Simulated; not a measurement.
**Charge transition levels of the Cl on the S site in SnS$_{2}$, term by term**

Method: DFT PBE+D3(BJ), scalar-relativistic, plane waves, PAW. Run with 420 eV cutoff, 2×2×2 k-mesh, Gaussian smearing of 0.01 eV, collinear spin in charge 0 alone.

Host crystal, relaxed:

```cif
data_structure
_symmetry_space_group_name_H-M 'P 1'
_symmetry_Int_Tables_number 1
_cell_length_a 3.6685
_cell_length_b 3.6685
_cell_length_c 11.6527
_cell_angle_alpha 90.000
_cell_angle_beta 90.000
_cell_angle_gamma 120.000
_cell_volume 135.81
loop_
_atom_site_label
_atom_site_type_symbol
_atom_site_fract_x
_atom_site_fract_y
_atom_site_fract_z
_atom_site_occupancy
Sn1 Sn 0.33333 0.66667 0.62508 1
Sn2 Sn 0.66667 0.33333 0.12508 1
S1 S 0.66667 0.33333 0.75188 1
S2 S 0.33333 0.66667 0.25188 1
S3 S 0.00000 0.00000 0.99804 1
S4 S 0.00000 0.00000 0.49804 1
```

The Cl on the S site was set at (0.667, 0.333, 0.752) of the host cell, in a supercell of 42 sites (951 Å³), relaxed at fixed cell in each charge q. The host's Kohn–Sham gap is 1.07 eV and its static dielectric constant 15.0 (mean). For each charge: the supercell's free energy over the neutral one with q electrons exchanged at the valence band top, F(q) − F(0) + qE_v; the image-charge term; and the term that aligns the potential far from the defect with the host's.

```json
{"q": "+1", "F(q) − F(0) + qE_v (eV)": "-1.058", "image charge (eV)": "0.118", "alignment (eV)": "-0.013"}
{"q": "0", "F(q) − F(0) + qE_v (eV)": "0.000", "image charge (eV)": "0.000", "alignment (eV)": "0.000"}
{"q": "-1", "F(q) − F(0) + qE_v (eV)": "1.402", "image charge (eV)": "0.118", "alignment (eV)": "-0.137"}
```

**Question.** Add the terms and find the levels between neighbouring charges, ε(q/q′) = [A(q′) − A(q)]/(q − q′), with and without the two corrections.

**Answer.** A(q): -0.953 eV for +1, 0.000 eV for 0, 1.383 eV for -1.
```
 level corrected (eV over E_v) uncorrected (eV)
(+1/0)                     0.95              1.06
(0/-1)                     1.38              1.40
```

As a check, a point charge in a simple cubic cell of this volume has q²αe²/(2εL) = 0.138 q² eV (e² = 14.40 eV Å, α = 2.837, L = 9.83 Å); the shape of the real cell and the anisotropy of ε can change it somewhat. The term grows as q², so it pushes donor levels down and acceptor levels up. The program doubts the alignment for q = +1, -1, so levels beside it are uncertain by about that term.

**Question.** Which of these charges is lowest with the Fermi level at the valence band top, at mid-gap and at the conduction band bottom?

**Answer.** The line A(q) + qE_F that lies lowest gives the charge: +1 at E_F = 0.00 eV, +1 at E_F = 0.54 eV, 0 at E_F = 1.07 eV. (0/-1) falls outside this Kohn–Sham gap, so the change of charge isn't reached within it; the real gap is usually wider and may hold a localised level, while a level that comes from a carrier in the host's bands only marks the band edge and moves with it. In charge 0, -1 the cell has partly filled levels, from a carrier spread over the host's bands, a defect level that the small cell broadens into a band, or a degenerate defect level that the symmetric start can't split, so the levels beside it are doubtful. In charge -1 the extra carrier may sit in the host's bands, sampled away from their edge; a term of -0.31 eV would put the level beside it at that edge (it also undoes corrections that don't apply to a spread carrier) and isn't included above. Charges beyond those computed could lie lower near the band edges.

**Question.** The neutral defect forms at -0.58 eV with atoms taken from and returned to the elements. What are the formation energies at those three Fermi levels, and what share of sites would hold the defect at 1200 K with E_F at mid-gap, if the host still stood at that temperature?

**Answer.** E_f = E_f(0) + A(q) + qE_F = -1.53, -1.00, -0.58 eV. With E_f this low the dilute formula fails: the defect would form in large numbers and pin the Fermi level, or these chemical potentials lie outside the host's range of stability. Both elements stand at their elemental potentials, a limit that the host or competing compounds often put out of reach. The small cell and the narrow Kohn–Sham gap leave errors of tenths of an eV or more.

Wall time of the runs with 42 atoms in the input, where recorded: PBE+D3(BJ) single point, 17 s on 4 threads of Arm Neoverse V2; PBE+D3(BJ) relaxation (3 runs), 38 s to 2.3 min each on 4 threads of Intel Xeon 6975P-C (Granite Rapids). Launch command of the longest: `dft run input.yaml --threads 4 --pin off --max-ram 10240MiB --backend cpu --events-out ev --progress --plain --runs-dir out`. Each time covers all that its run computed. The machines were shared, so the times are rough. The program was a development build.
